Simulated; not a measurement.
BaC₂: what symmetry allows forces and stress to be

```
Ba C
1.0
     2.61882    1.51197    2.48595
    -2.61882    1.51197    2.48595
     0.00000   -3.02395    2.48595
Ba C
1 2
Direct
  0.00000 0.00000 0.00000
  0.60147 0.60147 0.55187
  0.41506 0.41506 0.41506
```

Level of theory: DFT PBE, scalar-relativistic, plane waves, PAW.

Cutoff 420 eV; k points 9×9×9 on the computed 3-atom cell (Γ-centred); Gaussian smearing, width 0.02 eV; no spin polarisation.

This distorted cell has space group Cm, with 2 operations.

Q: Without a calculation: in which directions can each atom feel a force?

A: A force must be left unchanged by every operation that keeps its atom in place, so it lies in the space that those operations leave fixed. Atoms that the group maps onto each other feel forces of one size.
```csv
atom,site symmetry,operations at the site,equivalent to atom,allowed force (Cartesian)
Ba1,m,2,1,"in the plane normal to (1.00, 0.00, 0.00)"
C2,m,2,2,"in the plane normal to (1.00, 0.00, 0.00)"
C3,m,2,3,"in the plane normal to (1.00, 0.00, 0.00)"
```

That leaves 6 independent force components of 9, tied by 2 conditions that the forces sum to zero, so 4 remain. A relaxation in this cell that keeps the symmetry moves the atoms in these directions alone.

Q: And the stress tensor?

A: It must be invariant under the point group, which leaves 4 independent components: xz, xy vanish.

Q: Do the computed values obey this?

A: Yes. Forces (eV/Å):
```
Ba1  0.000  0.123  0.014
C2   0.000 -0.376 -0.652
C3   0.000  0.253  0.638
```

Stress (GPa, compression positive, xx yy zz yz xz xy): 0.08 -0.69 -2.89 0.77 0.00 0.00. The program imposes the same operations on density, forces and stress, so this confirms the analysis and is no independent test of the calculation.

The PBE single point behind this (3 atoms in its input) took 13 s of wall time on one thread (processor not recorded). The program was a development build.
